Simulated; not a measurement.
Varying the input for Be

All trials start from this input:

```yaml
crystal:
  lattice:
    - [2.2647826536, 0.0, 0.0]
    - [-1.1323913268, 1.9613593121, 0.0]
    - [0.0, 0.0, 3.57410246]
  atoms:
    - { symbol: Be, position: [0.33333333, 0.66666667, 0.75] }
    - { symbol: Be, position: [0.66666667, 0.33333333, 0.25] }
basis:
  ecutwfc: 420
kpoints:
  mp_grid: { grid: [12, 12, 6] }
hamiltonian:
  xc: pbe
scf:
  occupations: { method: gaussian, width: 0.1 }
output:
  forces: true
  stress: true
  eigenvalues: true
```

Command:

```bash
dft run input.yaml --threads 1 --pin off --max-ram 1331MiB --backend cpu --events-out ev --progress --plain --runs-dir out
```

The run converges in 6 SCF iterations on 76 irreducible k-points: pressure -0.55 GPa, no gap.

Settings here are deliberately varied, not converged. Each trial's input is given as a difference from the reference's; energies are extrapolated to zero smearing where there is one, and pressure is positive in compression. Charged cells sit in a uniform background, and their pressures hang on that convention.

Trial 1 (volume scaled):

```diff
 crystal:
   lattice:
-    - [2.2647826536, 0.0, 0.0]
-    - [-1.1323913268, 1.9613593121, 0.0]
-    - [0.0, 0.0, 3.57410246]
+    - [2.2019039328, 0.0, 0.0]
+    - [-1.1009519664, 1.9069047425, 0.0]
+    - [0.0, 0.0, 3.4748721916]
 kpoints:
+  band_path: { path: [[0, 0, 0], [0.5, 0, 0], [0.5, 0.5, 0.5]], npoints: 4 }
 hamiltonian:
-  xc: pbe
+  xc: pw92
 scf:
+  mixing: { beta: 0.066, ndim: 3 }
+  initial_density: { chi_scale: 0, normalization: atom }
+  max_iter: 62
```

The run converges in 6 SCF iterations on 76 irreducible k-points: pressure 4.69 GPa, no gap.

Trial 2 (atoms moved):

```diff
 crystal:
   atoms:
-    - { symbol: Be, position: [0.33333333, 0.66666667, 0.75] }
-    - { symbol: Be, position: [0.66666667, 0.33333333, 0.25] }
+    - { symbol: Be, position: [0.2829469925, 0.627506764, 0.7009277678] }
+    - { symbol: Be, position: [0.6765754608, 0.3533929014, 0.2257242119] }
```

The run converges in 6 SCF iterations on 436 irreducible k-points: energy 31.5 meV per atom above the reference, pressure 0.52 GPa, largest force 0.863 eV/Å, no gap.

Trial 3:

```diff
-basis:
-  ecutwfc: 420
+basis: {}
 kpoints:
-  mp_grid: { grid: [12, 12, 6] }
+  mp_grid: { grid: [5, 2, 1] }
 scf:
+  mixing: { algorithm: broyden, beta: 0.22, preconditioner: ldos }
+  convergence: { dr2_threshold: "1e-11 eV" }
+  max_iter: 97
```

The run converges in 8 SCF iterations on 6 irreducible k-points: energy 818 meV per atom above the reference, pressure 10.48 GPa, largest force 0.266 eV/Å, gap on the sampled k-points 1.13 eV (the reference is a metal, so it comes from the sampling or the changed settings). It warns that the mesh lowers the symmetry.

Trial 4:

```diff
 crystal:
+  symmetry: { time_reversal: false }
 hamiltonian:
-  xc: pbe
+  xc: pbe+u
 scf:
+  max_iter: 88
```

The program refuses the input:

```text
Error: YAML parse error: error: line 15 column 7: hamiltonian.xc: unknown variant `pbe+u`, expected one of `lda`, `lda-pw`, `pw92`, `pbe`, `pbesol`, `rpbe`, `revpbe`, `blyp`, `pbe0`, `revpbe0`, `b3lyp`, `b3lyp5`, `hse06`, `wpbeh`, `hiss`, `lc_wpbe`, `cam_b3lyp`, `hf`, `r2scan` …
```

Next try, with these keys changed back:

```diff
 hamiltonian:
-  xc: pbe+u
+  xc: pbe
```

The program refuses the input:

```text
Error: inconsistent input (crystal.symmetry.time_reversal, crystal.symmetry.detect): time_reversal: false is refused where crystal.symmetry.detect is not typed false — with detection left on, false cannot take time reversal from the run: detection, or the section that takes its place, decides whether it is kept …
```

Trial 5 (one atom moved):

```diff
 crystal:
   atoms:
-    - { symbol: Be, position: [0.66666667, 0.33333333, 0.25] }
+    - { symbol: Be, position: [0.8874384035, 0.3333333333, 0.25] }
 basis:
-  ecutwfc: 420
+  ecutwfc: "45 Ry"
 kpoints:
-  mp_grid: { grid: [12, 12, 6] }
+  mp_grid: { grid: [3, 3, 2] }
 hamiltonian:
-  xc: pbe
+  xc: rpbe
 scf:
+  lower_state_search: "off"
```

The run converges in 6 SCF iterations on 10 irreducible k-points: pressure 10.88 GPa, largest force 0.608 eV/Å, gap on the sampled k-points 0.33 eV (the reference is a metal, so it comes from the sampling or the changed settings). Forces of RPBE on these PAW sets can be off by 10 %.

Trial 6:

```diff
+total_charge: -1
 basis:
+  precision: f64
 kpoints:
-  mp_grid: { grid: [12, 12, 6] }
+  mp_grid: { grid: [6, 6, 4] }
```

The run converges in 6 SCF iterations on 21 irreducible k-points: pressure -66.28 GPa (with the neutralising background of the charged cell), no gap.

Trial 7:

```diff
 kpoints:
-  mp_grid: { grid: [12, 12, 6] }
+  mp_grid: { grid: [9, 1, 2] }
 scf:
-  occupations: { method: gaussian, width: 0.1 }
+  occupations: { method: gaussian, width: 0.011 }
```

The run converges in 6 SCF iterations on 10 irreducible k-points: energy 2.59 eV per atom below the reference, pressure -26.54 GPa, largest force 0.911 eV/Å, gap on the sampled k-points 0.74 eV (the reference is a metal, so it comes from the sampling or the changed settings). It warns that the mesh lowers the symmetry.

Trial 8 (volume scaled):

```diff
 crystal:
   lattice:
-    - [2.2647826536, 0.0, 0.0]
-    - [-1.1323913268, 1.9613593121, 0.0]
-    - [0.0, 0.0, 3.57410246]
+    - [2.4968634736, 0.0, 0.0]
+    - [-1.2484317368, 2.162347198, 0.0]
+    - [0.0, 0.0, 3.9403542186]
 hamiltonian:
-  xc: pbe
+  xc: pbesol
 output:
+  populations: true
```

The run converges in 6 SCF iterations on 76 irreducible k-points: pressure -22.67 GPa, no gap.

Trial 9:

```diff
 basis:
-  ecutwfc: 420
+  ecutwfc: "47 Ry"
 kpoints:
-  mp_grid: { grid: [12, 12, 6] }
+  mp_grid: { grid: [3, 3, 2] }
 hamiltonian:
-  xc: pbe
+  xc: pbesol
 scf:
-  occupations: { method: gaussian, width: 0.1 }
+  occupations: { method: gaussian }
+  lower_state_search: "off"
+  mixing: { beta: 0.4, globalisation: backtrack }
+  max_iter: 80
+  convergence: { dr2_threshold: "1e-8 eV" }
+relax:
+  adjacent_minimum: "off"
+  f_tol: 0.06
+  max_steps: 30
```

The relaxation ends after 1 step and 5 SCF iterations, 0.00 meV per atom in free energy under its start, at 7.94 Å³/atom: pressure 8.02 GPa, no gap. It warns that the SCF threshold is loose for the stress.

Trial 10:

```diff
 scf:
-  occupations: { method: gaussian, width: 0.1 }
+  occupations: { method: cold }
```

The run converges in 4 SCF iterations on 76 irreducible k-points: energy 0.03 meV per atom above the reference, pressure -0.56 GPa, no gap.

Wall time of the runs with 2 atoms in the input, where recorded: RPBE single point, 0.82 s; PBEsol relaxation, 0.88 s; PBE single point (6 runs), 0.53 to 6 s each; LDA single point, 1.7 s; PBEsol single point, 2.1 s. They ran on one thread (processor not recorded). Each time covers all that its run computed. The program was a development build.
